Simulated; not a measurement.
# Hf: one cell under several functionals, part 2 of 2

How much do pressure and electronic structure of Hf hang on the functional? The cell is held and solved under LDA, PBEsol, r²SCAN. Some runs scale the volume too.

Several functionals; a database cell (COD). Earlier steps stand in the parts before.

### 6 r²SCAN, LAPW

File input.yaml:

```yaml
crystal:
  lattice:
    - [-1.805, 1.805, 1.805]
    - [1.805, -1.805, 1.805]
    - [1.805, 1.805, -1.805]
  atoms:
    - { symbol: Hf, position: [0.0, 0.0, 0.0] }
kpoints:
  mp_grid: { grid: [16, 16, 16] }
  band_path:
    path:
      - [0.0, 0.0, 0.0]
      - [0.5, -0.5, 0.5]
      - [0.0, 0.0, 0.5]
      - [0.0, 0.0, 0.0]
      - [0.25, 0.25, 0.25]
      - [0.5, -0.5, 0.5]
      - [0.25, 0.25, 0.25]
      - [0.0, 0.0, 0.5]
    npoints: 5
scf:
  occupations: { method: fermi_dirac, width: 0.08 }
hamiltonian:
  xc: r2scan
  pseudopotentials: { kind: all_electron, lapw: { basis_error: 0.001 } }
output:
  forces: true
  stress: true
  eigenvalues: true
```

Run with:

```console
> dft run input.yaml --threads 1 --pin off --max-ram 2048MiB --backend cpu --events-out ev --progress --plain --runs-dir out
```

The program printed, cut to the lines that bear on the results:

```text
LAPW: plane waves up to 7.482 Å⁻¹, error target 1.0e-3 eV per atom; small_component_spin mean_spin; Hf in spheres of 1.563 Å, 36 of its electrons in bands, Dirac shells []
[...]
Pseudopotentials: kind: all_electron
Pseudopotential: Hf, LAPW, valence charge 36, Koelling and Harmon's equation, gaussian nucleus
Functional definition: r2SCAN
[...]
Crystal: 1 atoms, lattice volume = 23.523 Å³
Basis set: ecut = 213.30390506751266 eV, 177 PW (Γ), exchange–correlation at level 3
Bands: 22, of which v1, the nominal top of the filled ones, is band 18 counted from 1 (17 counted from 0)
Symmetry: 48 space group operations
Space group: Im-3m (ITA 229), of the structure as read, at distance tolerance 2.9e-5 Å
k-points: 145 of 4096
[...]
SCF iter   1: F=—  HF=-410294.448404 eV  |F-HF|=—  |Δ(HF+E_count)|=         —  Δρ=2.08e-2  dr2=9.37e-2  dr2_τ=3.20e-1  ethr=2.59e-4  ⟨swp⟩=2.8  Hψ=20247  notcnv=0
[...]
the basis was enlarged: its passes take 305.3 KiB over the memory plan, 1 of 1 planned eigensolver slots
[...]
SCF iter   9: F=-410294.467041 eV  HF=-410294.467041 eV  |F-HF|=3.26e-9  |Δ(HF+E_count)|=   9.21e-8  Δρ=4.89e-6  dr2=3.51e-9  dr2_τ=2.49e-9  ethr=1.16e-10  ⟨swp⟩=2.9  Hψ=9932  notcnv=0
[...]
NSCF: frozen V_eff on 36 k-points
SCF converged after 9 iterations
Free energy (F): -410294.467041 eV
[...]
E sigma→0 (E₀):  -410294.445712 eV
Entropy (-TS):   -0.042659 eV (-42.659 meV/atom)
Fermi energy:    18.699545 eV
[...]
--- Forces (eV/Å), atoms counted from 1 ---
  atom   1  Hf     0.00000000    -0.00000000     0.00000000
[...]
--- Stress (GPa, compression-positive) ---
       -5.323475      -0.000000       0.000000
       -0.000000      -5.323475       0.000000
        0.000000       0.000000      -5.323475
  P = ⅓ Tr σ = -5.3235 GPa (-53.235 kbar)
--- Band table (eV; the first three rows and the last of 145) ---
[... band rows left out ...]
[...]
```

Wall time 18 s (1 thread of Arm Neoverse V2, shared host); peak memory 0.38 GiB.

This run gives: pressure -5.32 GPa; no gap.

### 7 r²SCAN, PAW

input.yaml: that of step 6 with these lines changed.

```diff
@@ -24,3 +24,3 @@
   xc: r2scan
-  pseudopotentials: { kind: all_electron, lapw: { basis_error: 0.001 } }
+  pseudopotentials: { kind: paw }
 output:
@@ -29 +29,2 @@
   eigenvalues: true
+  efg: { contact_densities: true }
```

Run with:

```console
> dft run input.yaml --threads 1 --pin off --max-ram 2048MiB --backend cpu --events-out ev --progress --plain --runs-dir out
```

The program printed, cut to the lines that bear on the results:

```text
Hf: output.efg is read without spin–orbit coupling, which moves field gradients at and beside such atoms by some per cent and up to a factor of two; PAW files take it under magnetization.noncollinear and magnetization.spin_orbit
[...]
Pseudopotentials: kind: paw
Pseudopotential: Hf, paw, valence charge 26, recommended cutoff 500 eV (meta_gga)
Functional definition: r2SCAN
[...]
Crystal: 1 atoms, lattice volume = 23.523 Å³
Basis set: ecut = 500 eV, 603 PW (Γ), exchange–correlation on 96×96×96 points (64 copies of the dense FFT grid, shifted against one another)
Bands: 17, of which v1, the nominal top of the filled ones, is band 13 counted from 1 (12 counted from 0)
Symmetry: 48 space group operations
Space group: Im-3m (ITA 229), of the structure as read, at distance tolerance 2.9e-5 Å
k-points: 145 of 4096
[...]
SCF converged after 7 iterations
Free energy (F): -15732.850289 eV
[...]
E sigma→0 (E₀):  -15732.828955 eV
Entropy (-TS):   -0.042668 eV (-42.668 meV/atom)
Fermi energy:    18.408842 eV
[...]
--- Forces (eV/Å), atoms counted from 1 ---
  atom   1  Hf     0.00000000     0.00000000     0.00000000
[...]
--- Stress (GPa, compression-positive) ---
       -5.318720       0.000000       0.000000
        0.000000      -5.318720      -0.000000
       -0.000000       0.000000      -5.318720
  P = ⅓ Tr σ = -5.3187 GPa (-53.187 kbar)
--- PAW observables at the nuclei: V_zz in 10²¹ V/m², potentials from the cell's mean, atoms counted from 1 ---
  atom   1  Hf V_zz =    +0.000000   η = 0.0000   by run symmetry: forbidden
            electrostatic potential = -14183.263100 V   contact ρ = 7525120.840212 e/Å³
--- Band table (eV; the first three rows and the last of 145) ---
  k-point 0: bands = ["-45.0736", "-12.7144", "-12.7144", "-12.7144", "6.4984", "6.4984", "6.4984", "6.5655", "6.5655", "6.5655", "6.5891", "11.1817", "20.1041", "20.1041", "20.1041", "22.7955", "22.7955"]
[...]
```

Run time: 9.9 s. Hardware: 1 thread of Arm Neoverse V2, shared host; peak memory 0.44 GiB.

This run gives: pressure -5.32 GPa; no gap.

### 8 r²SCAN, LAPW, volume × 0.96

File input.yaml:

```yaml
crystal:
  lattice:
    - [-1.7806051177, 1.7806051177, 1.7806051177]
    - [1.7806051177, -1.7806051177, 1.7806051177]
    - [1.7806051177, 1.7806051177, -1.7806051177]
  atoms:
    - { symbol: Hf, position: [0.0, 0.0, 0.0] }
kpoints:
  mp_grid: { grid: [16, 16, 16] }
scf:
  occupations: { method: fermi_dirac, width: 0.08 }
hamiltonian:
  xc: r2scan
  pseudopotentials: { kind: all_electron, lapw: { basis_error: 0.001 } }
output:
  forces: true
  stress: true
  eigenvalues: true
```

Run with:

```console
> dft run input.yaml --threads 1 --pin off --max-ram 2048MiB --backend cpu --events-out ev --progress --plain --runs-dir out
```

The program printed, cut to the lines that bear on the results:

```text
LAPW: plane waves up to 7.618 Å⁻¹, error target 1.0e-3 eV per atom; small_component_spin mean_spin; Hf in spheres of 1.542 Å, 36 of its electrons in bands, Dirac shells []
[...]
Pseudopotentials: kind: all_electron
Pseudopotential: Hf, LAPW, valence charge 36, Koelling and Harmon's equation, gaussian nucleus
Functional definition: r2SCAN
[...]
Crystal: 1 atoms, lattice volume = 22.582 Å³
Basis set: ecut = 221.09680442590303 eV, 177 PW (Γ), exchange–correlation at level 3
Bands: 22, of which v1, the nominal top of the filled ones, is band 18 counted from 1 (17 counted from 0)
Symmetry: 48 space group operations
Space group: Im-3m (ITA 229), of the structure as read, at distance tolerance 2.8e-5 Å
k-points: 145 of 4096
[...]
SCF iter   1: F=—  HF=-410294.462644 eV  |F-HF|=—  |Δ(HF+E_count)|=         —  Δρ=2.04e-2  dr2=8.41e-2  dr2_τ=3.47e-1  ethr=2.32e-4  ⟨swp⟩=2.8  Hψ=20288  notcnv=0
[...]
the basis was enlarged: its passes take 301.0 KiB over the memory plan, 1 of 1 planned eigensolver slots
[...]
SCF iter   9: F=-410294.487914 eV  HF=-410294.487914 eV  |F-HF|=2.68e-9  |Δ(HF+E_count)|=   7.39e-8  Δρ=4.70e-6  dr2=3.08e-9  dr2_τ=1.63e-9  ethr=9.98e-11  ⟨swp⟩=2.9  Hψ=9935  notcnv=0
[...]
SCF converged after 9 iterations
Free energy (F): -410294.487914 eV
[...]
E sigma→0 (E₀):  -410294.467850 eV
Entropy (-TS):   -0.040128 eV (-40.128 meV/atom)
Fermi energy:    19.566736 eV
[...]
--- Forces (eV/Å), atoms counted from 1 ---
  atom   1  Hf    -0.00000000    -0.00000000    -0.00000000
[...]
--- Stress (GPa, compression-positive) ---
       -1.686987       0.000000      -0.000000
        0.000000      -1.686987      -0.000000
       -0.000000      -0.000000      -1.686987
  P = ⅓ Tr σ = -1.6870 GPa (-16.870 kbar)
--- Band table (eV; the first three rows and the last of 145) ---
[... band rows left out ...]
[...]
```

Run time: 17 s. Hardware: 1 thread of Arm Neoverse V2, shared host; peak memory 0.38 GiB.

In short: pressure -1.69 GPa; no gap.

### 9 r²SCAN, PAW, volume × 0.96

input.yaml: that of step 8 with these lines changed.

```diff
@@ -13,3 +13,3 @@
   xc: r2scan
-  pseudopotentials: { kind: all_electron, lapw: { basis_error: 0.001 } }
+  pseudopotentials: { kind: paw }
 output:
@@ -18 +18,2 @@
   eigenvalues: true
+  efg: { contact_densities: true }
```

Run with:

```console
> dft run input.yaml --threads 1 --pin off --max-ram 2048MiB --backend cpu --events-out ev --progress --plain --runs-dir out
```

The program printed, cut to the lines that bear on the results:

```text
Hf: output.efg is read without spin–orbit coupling, which moves field gradients at and beside such atoms by some per cent and up to a factor of two; PAW files take it under magnetization.noncollinear and magnetization.spin_orbit
[...]
Pseudopotentials: kind: paw
Pseudopotential: Hf, paw, valence charge 26, recommended cutoff 500 eV (meta_gga)
Functional definition: r2SCAN
[...]
Crystal: 1 atoms, lattice volume = 22.582 Å³
Basis set: ecut = 500 eV, 603 PW (Γ), exchange–correlation on 96×96×96 points (64 copies of the dense FFT grid, shifted against one another)
Bands: 17, of which v1, the nominal top of the filled ones, is band 13 counted from 1 (12 counted from 0)
Symmetry: 48 space group operations
Space group: Im-3m (ITA 229), of the structure as read, at distance tolerance 2.8e-5 Å
k-points: 145 of 4096
[...]
SCF converged after 7 iterations
Free energy (F): -15732.871143 eV
[...]
E sigma→0 (E₀):  -15732.851074 eV
Entropy (-TS):   -0.040138 eV (-40.138 meV/atom)
Fermi energy:    19.262829 eV
[...]
--- Forces (eV/Å), atoms counted from 1 ---
  atom   1  Hf    -0.00000000    -0.00000000    -0.00000000
[...]
--- Stress (GPa, compression-positive) ---
       -1.681999       0.000000      -0.000000
        0.000000      -1.681999       0.000000
       -0.000000      -0.000000      -1.681999
  P = ⅓ Tr σ = -1.6820 GPa (-16.820 kbar)
--- PAW observables at the nuclei: V_zz in 10²¹ V/m², potentials from the cell's mean, atoms counted from 1 ---
  atom   1  Hf V_zz =    +0.000000   η = 0.0000   by run symmetry: forbidden
            electrostatic potential = -14184.273677 V   contact ρ = 7525128.436499 e/Å³
--- Band table (eV; the first three rows and the last of 145) ---
  k-point 0: bands = ["-44.0874", "-11.6970", "-11.6970", "-11.6970", "7.4878", "7.4878", "7.4878", "7.5640", "7.5640", "7.5640", "7.5910", "11.9087", "20.9999", "20.9999", "20.9999", "23.8057", "23.8057"]
[...]
```

It took 8.4 s on 1 thread of Arm Neoverse V2, shared host; peak memory 0.44 GiB.

Read from it: pressure -1.68 GPa; no gap.

### 10 Comparison

| run | pressure (GPa) | SCF cycles, by the record's count |
| --- | --- | --- |
| LDA, LAPW | -12.53 | 8 |
| LDA, PAW | -12.55 | 6 |
| PBEsol, LAPW | -8.89 | 8 |
| PBEsol, PAW | -8.91 | 6 |
| r²SCAN, LAPW | -5.32 | 9 |
| r²SCAN, PAW | -5.32 | 7 |
| r²SCAN, LAPW, volume × 0.96 | -1.69 | 9 |
| r²SCAN, PAW, volume × 0.96 | -1.68 | 7 |

### 11 What came out

What follows sums up all 2 parts.

| quantity | value |
| --- | --- |
| pressure, LDA (LAPW) | -12.53 GPa |
| pressure, PBEsol (LAPW) | -8.89 GPa |
| pressure, r²SCAN (LAPW) | -5.32 GPa |
| pressure, r²SCAN, LAPW, volume × 0.96 | -1.69 GPa |

In words: At the same cell the pressure rises in the order LDA (-12.5 GPa) < PBEsol (-8.9 GPa) < r²SCAN (-5.3 GPa) (LAPW): the lower it is, the smaller the cell that the functional wants. A straight line through the two r²SCAN volumes puts zero pressure near 22.15 Å³/atom. Over the pairs set side by side here (LDA, PBEsol, r²SCAN, r²SCAN), PAW stays within 0.02 GPa of LAPW. Spin-orbit coupling is left out, though the cell holds Hf; in elements this heavy it can shift bands and gaps by tenths of an eV.
